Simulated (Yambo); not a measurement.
# KNbO3: optical spectrum with PBEsol

The system is KNbO3.

```
CELL_PARAMETERS angstrom
4.02918 0.00000 0.00000
0.00000 4.02918 0.00000
0.00000 0.00000 4.02918
ATOMIC_POSITIONS crystal
Nb 0.50000 0.50000 0.50000
K 0.00000 0.00000 0.00000
O 0.50000 0.50000 0.00000
O 0.50000 0.00000 0.50000
O 0.00000 0.50000 0.50000
```

Measurements of this composition are mostly on another form, of space group No. 38.

| Item | Value |
| --- | --- |
| Program | Yambo 5.3.0 |
| Task | optical spectrum |
| Functional | PBEsol |
| Potentials or basis | PseudoDojo 0.4.1 SR PBEsol standard |
| Cutoff | 803 eV |
| Density cutoff | 3211 eV |
| k mesh | 6 × 6 × 6 |
| Occupations | fixed |
| Spin | no spin polarisation |
| Direction of the field or of q to 0 | z |
| Broadening | 0.1 eV |
| Kernel | Hartree (RPA with local fields) |
| Top of the energy range | 15 eV |
| Energy points | 300 |
| Correction of the levels | none |
| Bands in the response | 40 |
| Cutoff of the response matrix | 1 Ry |

| Item | Value |
| --- | --- |
| Band gap on the k mesh, mean-field level | 1.46 eV, indirect (least direct gap 2.13 eV) |
| Electronic dielectric constant along the field | 6.70 |
| Electronic dielectric constant along the field, independent particles | 6.73 |

Dielectric function (along the field direction of the input):
```
energy (eV)  real part  imaginary part
       0.25       6.73            0.13
       1.00       7.11            0.17
       1.76       8.56            0.47
       2.56       4.36            3.49
       3.31      12.47            3.91
       4.11       2.43            2.54
       4.87       0.59            8.88
       5.67       0.76            2.31
       6.42       2.38            1.09
       7.22       0.29            2.75
       7.98       0.55            4.06
       8.78       1.35            3.27
       9.53       3.10            4.32
      10.33      -0.80            2.48
      11.09       0.07            1.68
      11.89       0.21            1.70
      12.64       0.63            1.42
      13.44       0.48            1.58
      14.20       0.09            1.17
      15.00       0.97            0.96
```

It took 55 s on 1 thread of Arm Neoverse V2, with other jobs on the host.

Caveat: spectra need much finer meshes, so this one isn't converged; these spectra lack excitons. A k mesh can miss the band edges.
